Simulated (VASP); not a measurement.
# CdI₂, electric field gradients: which settings are enough?

CdI₂, P-3m1 (no. 164), 3 atoms in the cell. R2SCAN, electric field gradients; PAW potentials I, Cd (PBE set). VASP 6.6.1.

Wanted: Vzz within 1 %; asymmetry within 0.03.

POSCAR:
```
CdI2
1.0
    4.2440000000      0.0000000000      0.0000000000
   -2.1220000000      3.6754118137      0.0000000000
    0.0000000000      0.0000000000      6.8590000000
I Cd
2 1
Direct
    0.6666666667      0.3333333333      0.7508000000
    0.3333333333      0.6666666667      0.2492000000
    0.0000000000      0.0000000000      0.0000000000
```

The series start from ENCUT (eV): 450; k mesh: 11 × 11 × 6; EDIFF (eV): 1e-7; PREC: Accurate; LREAL: no; ALGO: Normal. Each series keeps the choices made before it, and each single choice may use up half of a tolerance.

## ENCUT (eV)

| ENCUT (eV) | Vzz, largest deviation against the largest value | Asymmetry, largest deviation | SCF iterations |
|---|---|---|---|
| 300 | 0.26 % | 0.001 | 26 |
| 350 | 0.21 % | 0.000 | 27 |
| 450 | 0.028 % | 0.000 | 31 |
| 500 | 0.14 % | 0.000 | 25 |
| 550 | 0.013 % | 0.000 | 27 |
| 700 (reference) | 0 % | 0.000 | 27 |

Chosen: 300, the loosest value from which every tighter one stays within half of the tolerance.

## k mesh

| k mesh | Vzz, largest deviation against the largest value | Asymmetry, largest deviation | SCF iterations |
|---|---|---|---|
| 2 × 2 × 1 | 411 % | 0.002 | 34 |
| 3 × 3 × 2 | 62 % | 0.001 | 27 |
| 4 × 4 × 2 | 15 % | 0.001 | 27 |
| 5 × 5 × 3 | 3.1 % | 0.000 | 25 |
| 6 × 6 × 3 | 0.093 % | 0.001 | 23 |
| 7 × 7 × 4 | 0.27 % | 0.000 | 30 |
| 9 × 9 × 5 | 0.022 % | 0.000 | 30 |
| 11 × 11 × 6 | 0.0037 % | 0.000 | 26 |
| 13 × 13 × 7 | 0.0018 % | 0.000 | 30 |
| 15 × 15 × 8 (reference) | 0 % | 0.000 | 29 |

Chosen: 6 × 6 × 3.

## EDIFF (eV)

| EDIFF (eV) | Vzz, largest deviation against the largest value | Asymmetry, largest deviation | SCF iterations | Time (s) |
|---|---|---|---|---|
| 0.0001 | 0.088 % | 0.001 | 19 | 31 |
| 1e-5 | 0.07 % | 0.001 | 20 | 27 |
| 1e-6 | 0.07 % | 0.000 | 23 | 31 |
| 1e-7 | 0.064 % | 0.001 | 23 | 45 |
| 1e-8 (reference) | 0 % | 0.000 | 36 | 46 |

Chosen: 0.0001.

## PREC

| PREC | Vzz, largest deviation against the largest value | Asymmetry, largest deviation | SCF iterations | Time (s) |
|---|---|---|---|---|
| Accurate | 0 % | 0.000 | 19 | 31 |
| Normal | 0.8 % | 0.054 | 20 | 24 |

Chosen: Accurate; no other choice that stays within half of the tolerance saves 30 % of the time.

## LREAL

| LREAL | Vzz, largest deviation against the largest value | Asymmetry, largest deviation | SCF iterations | Time (s) |
|---|---|---|---|---|
| no | 0 % | 0.000 | 19 | 31 |
| Auto | 0.011 % | 0.000 | 19 | 26 |

Chosen: no.

## ALGO

| ALGO | Vzz, largest deviation against the largest value | Asymmetry, largest deviation | SCF iterations | Time (s) |
|---|---|---|---|---|
| Normal | 0 % | 0.000 | 19 | 31 |
| All | 0.11 % | 0.001 | 13 | 30 |

Chosen: Normal.

## All choices together

| Input | Vzz, largest deviation against the largest value | Asymmetry, largest deviation | Time (s) |
|---|---|---|---|
| defaults, on a 9 × 9 × 5 mesh (naive) | 27 % | 0.046 | 37 |
| chosen settings | 0.16 % | 0.002 | 31 |
| reference settings throughout | 0 % | 0.000 | 1415 |

The tolerance is met.

Values of the reference run: Vzz: -54.48, -54.48, 2.012 V/A^2; Asymmetry: 0, 0, 0.001.

## The input

INCAR:
```
SYSTEM = CdI2
ALGO = Normal
EDIFF = 1E-4
ENCUT = 300
ISMEAR = 0
KPAR = 2
LASPH = .TRUE.
LCHARG = .FALSE.
LEFG = .TRUE.
LMIXTAU = .TRUE.
LREAL = .FALSE.
LWAVE = .FALSE.
METAGGA = R2SCAN
NELM = 120
PREC = Accurate
QUAD_EFG = -696 0
SIGMA = 0.02
```

KPOINTS:
```
Automatic mesh
0
Gamma
  6 6 3
  0 0 0
```

Commands:
```
cat potpaw_PBE.64/I/POTCAR potpaw_PBE.64/Cd/POTCAR > POTCAR
mpirun -np 2 vasp_std > vasp.out
```

Limits: Percentages are of the largest Vzz in the cell, so sites with smaller gradients are off by more.

The chosen input took VASP 6.6.1 31 s on 2 cores (Intel Xeon Platinum 8488C (Sapphire Rapids)), a shared host.
